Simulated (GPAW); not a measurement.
GaN:

```
CELL_PARAMETERS angstrom
3.18000 0.00000 0.00000
-1.59000 2.75396 0.00000
0.00000 0.00000 5.16600
ATOMIC_POSITIONS crystal
Ga 0.66667 0.33333 0.50000
Ga 0.33333 0.66667 0.00000
N 0.66667 0.33333 0.87500
N 0.33333 0.66667 0.37500
```

```yaml
Program: GPAW 26.7.0
Task: relaxation of cell and atoms
Functional: PBEsol
Dispersion: D3(BJ)
Potentials_or_basis: PAW data sets generated in the run's folder for this functional
Cutoff: 800 eV
Basis: pw
k_mesh: 10 × 10 × 5
Occupations: fermi-dirac, width 0.05 eV
Spin: no spin polarisation
```

At the start: pressure 6.1 GPa; volume 11.31 Å³/atom.

Problem. How do energy, volume and symmetry change on relaxing?

Solution. Over 6 steps the energy falls by 7.5 meV/atom and the volume is 11.63 Å³/atom (+2.8 %); space group P6_3mc (No. 186, to 0.05 Å).

The path:
```csv
step,energy change (eV),largest force (eV/Å),pressure (GPa),volume (Å³)
1,0.0000,0.1780,6.11,45.24
2,-0.0097,0.0849,5.02,45.45
3,-0.0272,0.1034,1.23,46.23
4,-0.0291,0.0817,0.45,46.40
5,-0.0301,0.0238,-0.06,46.51
6,-0.0301,0.0030,-0.04,46.50
```

Final structure:
```xyz
4
Lattice="3.2083 0.0000 0.0000 -1.6041 2.7784 0.0000 0.0000 0.0000 5.2171" Properties=species:S:1:pos:R:3 pbc="T T T"
Ga    1.6041    0.9261    2.6033
Ga    0.0000    1.8523   -0.0053
N     1.6041    0.9261    4.5702
N     0.0000    1.8523    1.9616
```

Caveat: the data sets keep Ga 3d, Li 1s and Be 1s frozen, and some such compounds lay over 1.5 % in volume off other programs; the real-space grid changes only in steps as the cell moves.

Cost: the PBEsol+D3(BJ) cell relaxation behind this (4 atoms in its input) took 3.3 min on one thread of Arm Neoverse V2. The host was shared with other jobs.
